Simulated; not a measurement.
**Structures of Ga2SbAs: which is lowest?**

Plane-wave DFT with scalar-relativistic PAW potentials, cutoff 420 eV, Γ-centred meshes chosen by cell and gap, Gaussian smearing with energies taken to zero width. Every cell was relaxed (cell and atoms) in a run of its own, within the symmetry of its start. Functional: PBEsol.

Relaxed structures (starts from databases or built by putting these elements on another compound's sites):
A. R3m, 4 atoms in the computed cell, a = 4.166 Å, c = 20.432 Å; sites (symmetry × multiplicity) Ga 3m × 3 + 3m × 3, Sb 3m × 3, As 3m × 3; start: built
B. P3m1, 4 atoms in the computed cell, a = 4.151 Å, c = 6.852 Å; sites (symmetry × multiplicity) Ga 3m. × 1 + 3m. × 1, Sb 3m. × 1, As 3m. × 1; start: built

Task: Rank them by energy. Could pressure change the order?

Result:
```csv
structure,group,E − E(lowest) (meV/atom),V (Å³/atom),gap on mesh (eV)
A,R3m,0.0,25.59,0.00
B,P3m1,11.8,25.56,0.00
```

A is lowest, 12 meV/atom under B. The two lowest differ in volume by under 3 %, too little for a first-order estimate of what pressure does to that pair (other pairs aren't weighed here); with rigid cells even 3 % in favour of the higher one would need about 2 GPa. Other structures may lie lower than all of these, and vibrations aren't counted.

Spin-orbit coupling is left out, which matters for the bands of heavy elements.

Run times: of two timed runs behind this (PBEsol cell relaxation; inputs of 4 atoms), the shorter took 73 s of wall time and the longer 2.4 min, on 1 to 2 threads of Arm Neoverse V2 or Intel Xeon 6975P-C (Granite Rapids). The hosts were shared, so the times are rough. The program was a development build.
